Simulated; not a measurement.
# InP: gaps at several levels of theory

Aim: the band edges of InP at several levels of theory, all at one geometry, and what each level costs.

The COD entry's cell or inner coordinates are ideal or old and differ from later refinements, so a difference from it is no clean test against experiment.

Computed with an electronic-structure code (DFT PBE, scalar-relativistic, plane waves, PAW, unless a step's input says otherwise).

That is the level of the relaxation; later steps name their own.

2 further runs of the same task are left out: 2 set aside as unsound or not needed.

**The experiment to reproduce.**

A printed reference work, data compilation reports, for a bulk crystal of InP at 1.6 K: band gap 1.4236 eV (direct).

How close the calculation comes is told below.

## 1. Starting point

Symmetry: F-43m, No. 216, cubic system. The conventional cell has a = 5.960 Å, b = 5.960 Å, c = 5.960 Å, α = 90.00°, β = 90.00°, γ = 90.00°. Around In (site symmetry -43m) lie 4 P at 2.58 Å. P (site symmetry -43m) has 4 In at 2.58 Å as nearest neighbours.

As a file:

```cif
data_structure
_symmetry_space_group_name_H-M 'P 1'
_symmetry_Int_Tables_number 1
_cell_length_a 4.2144
_cell_length_b 4.2144
_cell_length_c 4.2144
_cell_angle_alpha 60.000
_cell_angle_beta 60.000
_cell_angle_gamma 60.000
_cell_volume 52.93
loop_
_atom_site_label
_atom_site_type_symbol
_atom_site_fract_x
_atom_site_fract_y
_atom_site_fract_z
_atom_site_occupancy
In1 In 0.00000 0.00000 0.00000 1
P1 P 0.25000 0.25000 0.25000 1
```

It is the result of an earlier relaxation at this level (volume 26.46 Å³/atom; gap on the mesh: 0.44 eV).

## 2. Band edges over the whole zone

The input, input.yaml:

```yaml
crystal:
  lattice:
    - [0.0, 2.980034206, 2.980034206]
    - [2.980034206, 0.0, 2.980034206]
    - [2.980034206, 2.980034206, 0.0]
  atoms:
    - { symbol: In, position: [0.0, 0.0, 0.0] }
    - { symbol: P, position: [0.25, 0.25, 0.25] }
basis:
  ecutwfc: 420
kpoints:
  mp_grid: { grid: [10, 10, 10] }
  band_path: { path: [VBM, CBM], npoints: 2 }
hamiltonian:
  xc: pbe
scf:
  occupations: { method: gaussian, width: 0.02 }
output:
  forces: true
  stress: true
  eigenvalues: true
```

Command:

```
$ dft run input.yaml --threads 1 --pin off --max-ram 2560MiB --backend cpu --events-out ev --progress --plain --runs-dir out
```

Output (excerpt; [...] marks lines left out):

```text
Warning: RAYON_NUM_THREADS=1 ignored (pool sized by the plan → 1); use --threads N
[...]
Pseudopotentials: kind: paw
Pseudopotential: In, paw, valence charge 13, recommended cutoff 420 eV (normal), In.paw
Pseudopotential: P, paw, valence charge 5, recommended cutoff 420 eV (normal), P.paw
Functional definition: PBE
[...]
Crystal: 2 atoms, lattice volume = 52.929 Å³
Basis set: ecut = 420 eV, 1037 PW (Γ), exchange–correlation on 60×60×60 points (8 copies of the dense FFT grid, shifted against one another)
Bands: 13, of which v1, the nominal top of the filled ones, is band 9 counted from 1 (8 counted from 0)
Symmetry: 24 space group operations
Space group: F-43m (ITA 216), of the structure as read, at distance tolerance 3.8e-5 Å
k-points: 47 of 1000 (time reversal used)
[...]
SCF iter   1: F=—  HF=-6354.010574 eV  |F-HF|=—  |Δ(HF+E_count)|=         —  Δρ=1.96e-3  dr2=4.55e-3  ethr=1.77e-3  ⟨swp⟩=6.6  Hψ=4209  notcnv=0
[...]
SCF iter   6: F=-6354.008341 eV  HF=-6354.008341 eV  |F-HF|=8.25e-9  |Δ(HF+E_count)|=   6.92e-7  Δρ=7.85e-6  dr2=2.53e-8  ethr=5.56e-10  ⟨swp⟩=5.0  Hψ=3492  notcnv=0
[...]
NSCF: frozen V_eff on 16 k-points
NSCF: frozen V_eff on 16 k-points
NSCF: frozen V_eff on 14 k-points
NSCF: frozen V_eff on 2 k-points
NSCF: frozen V_eff on 2 k-points
NSCF: frozen V_eff on 2 k-points
NSCF: frozen V_eff on 2 k-points
NSCF: frozen V_eff on 2 k-points
NSCF: frozen V_eff on 2 k-points
NSCF: frozen V_eff on 3 k-points
SCF converged after 6 iterations
Free energy (F): -6354.008341 eV
[...]
E sigma→0 (E₀):  -6354.008341 eV
Fermi energy:    6.595015 eV
[...]
--- Forces (eV/Å), atoms counted from 1 ---
  atom   1  In     0.00000000    -0.00000000    -0.00000000
  atom   2  P     -0.00000000     0.00000000     0.00000000
[...]
--- Stress (GPa, compression-positive) ---
       -0.019715      -0.000000      -0.000000
        0.000000      -0.019715       0.000000
       -0.000000       0.000000      -0.019715
  P = ⅓ Tr σ = -0.0197 GPa (-0.197 kbar)
--- Band table (eV; the first three rows and the last of 47) ---
  k-point 0: bands = ["-7.7199", "-7.7199", "-7.7199", "-7.5913", "-7.5913", "-4.8103", "6.3741", "6.3741", "6.3741", "6.8150", "10.4613", "10.4613", "10.4613"]
[...]
```

Run time: 5.6 s. Hardware: 1 thread of Intel Xeon at 2.70GHz, shared host; peak memory 0.36 GiB.

## 3. Levels with PBE

input.yaml: that of step 2 with these lines changed.

```diff
@@ -12,3 +12,11 @@
   mp_grid: { grid: [10, 10, 10] }
-  band_path: { path: [VBM, CBM], npoints: 2 }
+  band_path:
+    path:
+      - [0.0, 0.0, 0.0]
+      - [-0.5, -0.5, 0.0]
+      - [-0.375, -0.375, 0.25]
+      - [-0.375, 0.0, 0.375]
+      - [0.0, 0.0, 0.5]
+      - [-0.5, -0.25, 0.25]
+    npoints: 1
 hamiltonian:
@@ -17,2 +25,3 @@
   occupations: { method: gaussian, width: 0.02 }
+  n_extra_bands: 4
 output:
@@ -21 +30,5 @@
   eigenvalues: true
+  write_density: true
+  write_potential: true
+  elf: true
+  volumetric_format: npy
```

Command:

```
$ dft run input.yaml --threads 1 --pin off --max-ram 2560MiB --backend cpu --events-out ev --progress --plain --runs-dir out
```

Output (excerpt; [...] marks lines left out):

```text
Warning: RAYON_NUM_THREADS=1 ignored (pool sized by the plan → 1); use --threads N
scf.n_extra_bands = 4 over 9 filled bands (N_el = 18.0): the run solves 13 bands
[...]
Pseudopotentials: kind: paw
Pseudopotential: In, paw, valence charge 13, recommended cutoff 420 eV (normal), In.paw
Pseudopotential: P, paw, valence charge 5, recommended cutoff 420 eV (normal), P.paw
Functional definition: PBE
[...]
Crystal: 2 atoms, lattice volume = 52.929 Å³
Basis set: ecut = 420 eV, 1037 PW (Γ), exchange–correlation on 60×60×60 points (8 copies of the dense FFT grid, shifted against one another)
Bands: 13, of which v1, the nominal top of the filled ones, is band 9 counted from 1 (8 counted from 0)
Symmetry: 24 space group operations
Space group: F-43m (ITA 216), of the structure as read, at distance tolerance 3.8e-5 Å
k-points: 47 of 1000 (time reversal used)
[...]
SCF iter   1: F=—  HF=-6354.010574 eV  |F-HF|=—  |Δ(HF+E_count)|=         —  Δρ=1.96e-3  dr2=4.55e-3  ethr=1.77e-3  ⟨swp⟩=6.6  Hψ=4209  notcnv=0
[...]
SCF iter   6: F=-6354.008341 eV  HF=-6354.008341 eV  |F-HF|=8.22e-9  |Δ(HF+E_count)|=   6.92e-7  Δρ=7.85e-6  dr2=2.53e-8  ethr=5.56e-10  ⟨swp⟩=10.9  Hψ=5747  notcnv=0
[...]
NSCF: frozen V_eff on 6 k-points
SCF converged after 6 iterations
Free energy (F): -6354.008341 eV
[...]
E sigma→0 (E₀):  -6354.008341 eV
Fermi energy:    6.595015 eV
[...]
--- Forces (eV/Å), atoms counted from 1 ---
  atom   1  In     0.00000000    -0.00000000     0.00000000
  atom   2  P     -0.00000000     0.00000000    -0.00000000
[...]
--- Stress (GPa, compression-positive) ---
       -0.019706      -0.000000      -0.000000
        0.000000      -0.019706       0.000000
       -0.000000       0.000000      -0.019706
  P = ⅓ Tr σ = -0.0197 GPa (-0.197 kbar)
--- Band table (eV; the first three rows and the last of 47) ---
  k-point 0: bands = ["-7.7199", "-7.7199", "-7.7199", "-7.5913", "-7.5913", "-4.8103", "6.3741", "6.3741", "6.3741", "6.8150", "10.4613", "10.4613", "10.4613"]
[...]
```

Run time: 5.1 s. Hardware: 1 thread of Intel Xeon at 2.70GHz, shared host; peak memory 0.37 GiB.

Levels at named points, in eV from the top of the last band filled by count:

```tsv
point	band 7	band 8	band 9	band 10	band 11	band 12
Γ	0.00	0.00	0.00	0.44	4.09	4.09
X	-5.54	-2.16	-2.16	1.85	2.27	8.90
U	-5.40	-3.07	-1.80	2.38	4.29	7.36
K	-5.40	-3.07	-1.80	2.38	4.29	7.36
L	-5.47	-0.90	-0.90	1.38	4.80	4.80
W	-5.40	-2.75	-2.69	4.17	4.29	5.44
```

## 4. The run at r2SCAN

input.yaml: that of step 3 with these lines changed.

```diff
@@ -9,3 +9,3 @@
 basis:
-  ecutwfc: 420
+  ecutwfc: 500
 kpoints:
@@ -22,3 +22,3 @@
 hamiltonian:
-  xc: pbe
+  xc: r2scan
 scf:
@@ -30,5 +30 @@
   eigenvalues: true
-  write_density: true
-  write_potential: true
-  elf: true
-  volumetric_format: npy
```

Command:

```
$ dft run input.yaml --threads 1 --pin off --max-ram 2560MiB --backend cpu --events-out ev --progress --plain --runs-dir out
```

Output:

```text
Warning: RAYON_NUM_THREADS=1 ignored (pool sized by the plan → 1); use --threads N
scf.n_extra_bands = 4 over 9 filled bands (N_el = 18.0): the run solves 13 bands
Engine: dft, x86_64-unknown-linux-gnu
Pseudopotentials: kind: paw
Pseudopotential: In, paw, valence charge 13, recommended cutoff 500 eV (meta_gga), In.paw
Pseudopotential: P, paw, valence charge 5, recommended cutoff 500 eV (meta_gga), P.paw
Functional definition: r2SCAN
  parameter k0 = 0.174
  parameter k1 = 0.065
  parameter a1 = 4.9479
  exchange = r2scan_x(k0 = k0, k1 = k1, a1 = a1)
  correlation = r2scan_c
Crystal: 2 atoms, lattice volume = 52.929 Å³
Basis set: ecut = 500 eV, 1363 PW (Γ), exchange–correlation on 128×128×128 points (64 copies of the dense FFT grid, shifted against one another)
Bands: 13, of which v1, the nominal top of the filled ones, is band 9 counted from 1 (8 counted from 0)
Symmetry: 24 space group operations
Space group: F-43m (ITA 216), of the structure as read, at distance tolerance 3.8e-5 Å
k-points: 47 of 1000 (time reversal used)
Non-local potential: In, projectors of the file, l = 0: 2, l = 1: 2, l = 2: 2, l = 3: 2
Non-local potential: P, projectors of the file, l = 0: 2, l = 1: 2, l = 2: 2
PAW form: soft (Blöchl's): semilocal exchange-correlation on the pseudo side does not see the compensation charge
PAW frozen core: In, regenerated for the run's functional (the file was generated under x = pbe(κ = 0.804, μ = 0.2195149727645171), c = pbe(β = 0.06672455060314922))
PAW frozen core: P, regenerated for the run's functional (the file was generated under x = pbe(κ = 0.804, μ = 0.2195149727645171), c = pbe(β = 0.06672455060314922))
PAW one-centre angular grid: In, 590 points (default); XC on 289 of its mesh's 2783 points in the sphere
PAW one-centre angular grid: P, 302 points (default); XC on 160 Gauss nodes
Initial density: superposition of atomic densities (neutral atoms: chi_scale 0, normalization atom), corrected by the library's trained network
Initial wavefunctions: pseudopotential atomic-orbital guess
Functional: x = r2scan, c = r2scan; τ floored in thin density (d = 2e-4 eV/Å³)
SCF iter   1: F=—  HF=-6371.726040 eV  |F-HF|=—  |Δ(HF+E_count)|=         —  Δρ=6.76e-3  dr2=1.88e-2  dr2_τ=9.28e-3  ethr=1.77e-3  ⟨swp⟩=6.3  Hψ=4240  notcnv=0
preconditioner: auto → none  [insulator: Δε(μ)=0.813 eV  Ē_g=15.351 eV  σ=0.020 eV  W_gap=1.00  n_scr=14 (ndim 8)  ℏωp=21.7 eV  f_vac=0.028  D(μ)=0.00/eV (n_scr^D=0)  ε∞_Penn≈3.0]
SCF iter   2: F=—  HF=-6371.731519 eV  |F-HF|=—  |Δ(HF+E_count)|=   5.48e-3  Δρ=1.81e-3  dr2=2.09e-3  dr2_τ=1.17e-4  ethr=1.04e-4  ⟨swp⟩=3.0  Hψ=1765  notcnv=0
SCF iter   3: F=—  HF=-6371.731485 eV  |F-HF|=—  |Δ(HF+E_count)|=   3.46e-5  Δρ=1.07e-3  dr2=3.74e-4  dr2_τ=1.13e-5  ethr=1.16e-5  ⟨swp⟩=3.0  Hψ=1220  notcnv=0
SCF iter   4: F=—  HF=-6371.731570 eV  |F-HF|=—  |Δ(HF+E_count)|=   8.52e-5  Δρ=4.91e-4  dr2=7.82e-5  dr2_τ=1.38e-6  ethr=2.08e-6  ⟨swp⟩=1.7  Hψ=706  notcnv=0
SCF iter   5: F=—  HF=-6371.731582 eV  |F-HF|=—  |Δ(HF+E_count)|=   1.20e-5  Δρ=1.01e-4  dr2=3.24e-6  dr2_τ=6.90e-8  ethr=4.35e-7  ⟨swp⟩=2.2  Hψ=1015  notcnv=0
SCF iter   6: F=-6371.731583 eV  HF=-6371.731583 eV  |F-HF|=1.54e-8  |Δ(HF+E_count)|=   8.16e-7  Δρ=1.45e-5  dr2=7.51e-8  dr2_τ=1.75e-9  ethr=5.56e-10  ⟨swp⟩=5.5  Hψ=3547  notcnv=0
SCF 1 converged in 6 iterations: F = -6371.731583 eV  dr2 = 7.51e-8
NSCF: frozen V_eff on 6 k-points
SCF converged after 6 iterations
Free energy (F): -6371.731583 eV
Harris-Foulkes:  -6371.731583 eV  (|F-HF|=1.54e-8)
Internal energy: -6371.731583 eV  (E = F + TS)
E sigma→0 (E₀):  -6371.731583 eV
Fermi energy:    6.629242 eV
--- Per-component energies (eV) ---
  E_band       = -70.874343
  E_kinetic    = 311.791364
  E_local      = -1429.830410  (includes V_loc(G=0)·N_el)
  E_nonlocal   = 401.410752
  E_hartree    = 564.139866
  E_xc         = -258.354575
  E_vxc        = -170.344135  (∫ρ·V_xc dr)
  E_paw        = -4761.345649  (= ΣΔE_a)
  E_vpaw       = -322.377677  (= ΣTr[D̂ρ^β])
  E_aug_tail   = 0.000008  (compensation charges beyond the density's cutoff)
  E_vtau       = 10.199563  (kinetic-family band-sum trace: ∫τ·v_τ [+ j·A + Jᵃ·Aᵃ] dr)
  E_ewald      = -1200.417642
  E_core_change = 0.874704  (= ΣΔE_core)
  E_smearing   = -0.000000  (= −TS)
  E_closure    = -0.000000  (closes the sum)
  Σ components = -6371.731583   (vs F -6371.731583, Δ=0.00e0)
--- Forces (eV/Å), atoms counted from 1 ---
  atom   1  In     0.00000000    -0.00000000     0.00000000
  atom   2  P     -0.00000000    -0.00000000     0.00000000
  max |Σ_I F_I| component: 5.55e-17 eV/Å
--- Stress (GPa, compression-positive) ---
       -1.725395       0.000000       0.000000
        0.000000      -1.725395       0.000000
       -0.000000       0.000000      -1.725395
  P = ⅓ Tr σ = -1.7254 GPa (-17.254 kbar)
--- Band table (eV; the first three rows and the last of 47) ---
  k-point 0: bands = ["-8.4234", "-8.4234", "-8.4234", "-8.2806", "-8.2806", "-5.4627", "6.1933", "6.1933", "6.1933", "7.0647", "10.6162", "10.6162", "10.6162"]
  k-point 1: bands = ["-8.4344", "-8.4189", "-8.4189", "-8.2805", "-8.2805", "-5.3513", "5.0721", "6.0763", "6.0763", "7.8420", "10.6655", "10.7984", "10.7984"]
  k-point 2: bands = ["-8.4624", "-8.4082", "-8.4082", "-8.2795", "-8.2795", "-5.0320", "3.5456", "5.8075", "5.8075", "8.2298", "11.1667", "11.1667", "11.2576"]
  k-point 46: bands = ["-8.5670", "-8.3634", "-8.3354", "-8.3010", "-8.2641", "-3.1491", "0.6723", "3.3965", "3.4593", "10.2682", "10.4435", "12.6684", "13.1285"]
```

Run time: 12 s. Hardware: 1 thread of Intel Xeon at 2.70GHz, shared host; peak memory 0.52 GiB.

Levels at named points, in eV from the top of the last band filled by count:

```tsv
point	band 7	band 8	band 9	band 10	band 11	band 12
Γ	0.00	0.00	0.00	0.87	4.42	4.42
X	-5.66	-2.24	-2.24	2.08	2.53	9.54
U	-5.51	-3.18	-1.87	2.65	4.64	7.86
K	-5.51	-3.18	-1.87	2.65	4.64	7.86
L	-5.61	-0.93	-0.93	1.72	5.14	5.14
W	-5.50	-2.85	-2.78	4.56	4.57	5.90
```

## 5. The run at PBE, spin-orbit coupling

input.yaml: that of step 4 with these lines changed.

```diff
@@ -9,3 +9,3 @@
 basis:
-  ecutwfc: 500
+  ecutwfc: 420
 kpoints:
@@ -22,9 +22,10 @@
 hamiltonian:
-  xc: r2scan
+  xc: pbe
 scf:
   occupations: { method: gaussian, width: 0.02 }
-  n_extra_bands: 4
+  n_extra_bands: 8
 output:
-  forces: true
-  stress: true
   eigenvalues: true
+magnetization:
+  noncollinear: true
+  spin_orbit: true
```

Command:

```
$ dft run input.yaml --threads 1 --pin off --max-ram 2560MiB --backend cpu --events-out ev --progress --plain --runs-dir out
```

Output (excerpt; [...] marks lines left out):

```text
Warning: RAYON_NUM_THREADS=1 ignored (pool sized by the plan → 1); use --threads N
scf.n_extra_bands = 8 over 18 filled bands (N_el = 18.0): the run solves 26 bands
[...]
Pseudopotentials: kind: paw_fr
Pseudopotential: In, paw_fr, valence charge 13, recommended cutoff 420 eV (normal), In.paw#standard-fr
Pseudopotential: P, paw_fr, valence charge 5, recommended cutoff 420 eV (normal), P.paw#standard-fr
Functional definition: PBE
[...]
non-collinear run that drives no moment, with spin-orbit: no starting moment large enough to seed its density (crystal.atoms[].spin), no starting occupations that ask for one, no magnetisation constraint and no magnetic field, so the semilocal B_xc is pinned to zero
Crystal: 2 atoms, lattice volume = 52.929 Å³
Basis set: ecut = 420 eV, 1037 PW (Γ)
Bands: 26, of which v1, the nominal top of the filled ones, is band 18 counted from 1 (17 counted from 0)
[...]
Projection manifold: j_resolved (fully-relativistic pseudo-atomic orbitals)
[...]
SCF iter   1: F=—  HF=-6356.138845 eV  |F-HF|=—  |Δ(HF+E_count)|=         —  Δρ=3.31e-2  dr2=8.28e-1  dr2_m=0.00e0 (ungated)  ethr=3.10e-3  |M|=0.00e0 ∫|m|=0.00e0 μB  |m|>n=0.0e0 m-floor=0.0e0 τ_xc=0.0e0  β_m=0.30  ⟨swp⟩=8.8  Hψ=7795  notcnv=0
[...]
SCF iter   7: F=-6355.933558 eV  HF=-6355.933558 eV  |F-HF|=2.25e-8  |Δ(HF+E_count)|=   4.14e-8  Δρ=6.94e-6  dr2=2.48e-8  dr2_m=0.00e0 (ungated)  ethr=5.56e-10  |M|=0.00e0 ∫|m|=0.00e0 μB  |m|>n=0.0e0 m-floor=0.0e0 τ_xc=0.0e0  ⟨swp⟩=10.5  Hψ=5096  notcnv=0
[...]
NSCF: frozen V_eff on 6 k-points
SCF converged after 7 iterations
Magnetization: |M| = 0.0000 μB,  M = (+0.0000, +0.0000, +0.0000) μB
Absolute magnetization: 0.0000 μB (∫|m|)
  site 0: m = (+0.0000, +0.0000, +0.0000) μB, |m| = 0.0000 μB  (R = 1.06 Å)
  site 1: m = (+0.0000, +0.0000, +0.0000) μB, |m| = 0.0000 μB  (R = 1.06 Å)
Free energy (F): -6355.933558 eV
[...]
E sigma→0 (E₀):  -6355.933558 eV
Fermi energy:    6.609606 eV
[...]
--- Band table (eV; the first three rows and the last of 47) ---
[... band rows left out ...]
[...]
```

It took 23 s on 1 thread of Intel Xeon at 2.70GHz, shared host; peak memory 0.47 GiB.

Levels at named points, in eV from the top of the last band filled by count:

```tsv
point	band 16	band 17	band 18	band 19	band 20	band 21
Γ	0.00	0.00	0.00	0.41	0.41	3.75
X	-2.24	-2.14	-2.14	1.82	1.82	2.24
U	-3.06	-1.84	-1.83	2.35	2.35	4.25
K	-3.06	-1.84	-1.83	2.35	2.35	4.25
L	-0.99	-0.88	-0.88	1.35	1.35	4.68
W	-2.78	-2.72	-2.66	4.13	4.16	4.25
```

## 6. The ladder

```tsv
level	k mesh	gap (eV)	least direct gap (eV)	top at	bottom at	CPU time (s)
PBE	10×10×10	0.44	0.44	Γ	Γ	4.9
r2SCAN	10×10×10	0.87	0.87	Γ	Γ	12
PBE, spin-orbit coupling	10×10×10	0.41	0.41	Γ	Γ	23
```

Gaps are by band count over the mesh and the named points; a gap of 0 means that the bands overlap or touch.

## 7. Outcome

| quantity | value |
| --- | --- |
| gap, PBE | 0.44 eV, direct |
| gap, r2SCAN | 0.87 eV, direct |
| gap, PBE, spin-orbit coupling | 0.41 eV, direct |

The gap runs from 0.41 eV (PBE, spin-orbit coupling) to 0.87 eV (r2SCAN). PBE, spin-orbit coupling took about 4.7 times the CPU time of PBE, on unlike meshes where the table says so. A measured gap of InP is 1.4236 eV (direct; 1.6 K; a printed reference work, data compilation); the calculated 0.87 eV misses it by -0.55 eV. That is r2SCAN, the nearest rung, at the geometry relaxed with PBE, without temperature or excitons.

The gaps are Kohn-Sham values of a semilocal functional, not quasiparticle or optical gaps. Such gaps usually fall short of the measured ones.
